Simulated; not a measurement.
## LiNbO3: pressure against volume

LiNbO3, R-3, a = 5.209 Å, c = 14.216 Å. This isn't the usual stable structure of the compound. The program: r2SCAN, PAW, 500 eV, Γ-centred 6×6×6 mesh on 10 atoms, Gaussian smearing 0.02 eV; no spin polarisation. Shape and atoms are relaxed at each volume; pressure is positive in compression.

```
V (Å³/atom) P (GPa)
      9.799        ?
     10.133    10.06
     10.467     6.08
     10.801     2.77
     11.135    -0.01
     11.469    -2.26
     11.803    -4.15
     12.249    -6.16
```

Question: Take V0 = 11.135 Å³/atom, count pressures from its P0 = -0.01 GPa, fit the third-order Birch–Murnaghan form to the other rows, and predict the missing pressure.

Answer: With the Eulerian strain f = ½[(V0/V)^(2/3) − 1] and y = (P − P0)/[3f(1 + 2f)^(5/2)], the form is the line y = B0 + 1.5 B0 (B0′ − 4) f. Rows (f, y): 0.03244, 88.4; 0.02105, 87.0; 0.01026, 85.8; -0.00976, 80.7; -0.01905, 79.8; -0.03079, 78.0. Means f = 0.0006917, y = 83.283; Σ(Δf)² = 0.003004, ΣΔfΔy = 0.5243; the slope is their ratio. y = 83.16 + 174.5 f GPa, so B0 = 83.2 GPa and B0′ = 4 + 2 × (174.5)/(3 × 83.16) = 5.40. At V = 9.799, f = 0.04447, y = 90.92 and P = 15.00 GPa. The run gave 14.85 GPa, so the fit is 0.15 GPa too high, a small miss on the scale of the series.

Wall-clock times with 10 atoms in the input, where recorded: r2SCAN cell relaxation, 48 s on 2 threads of AMD EPYC 7R43 (Zen 3); r2SCAN fixed-volume relaxation (7 runs), 65 to 96 s each on 2 threads of Intel Xeon Platinum 8488C (Sapphire Rapids). This isn't a like-for-like benchmark. The hosts were shared, so the times are rough. The program was a development build.
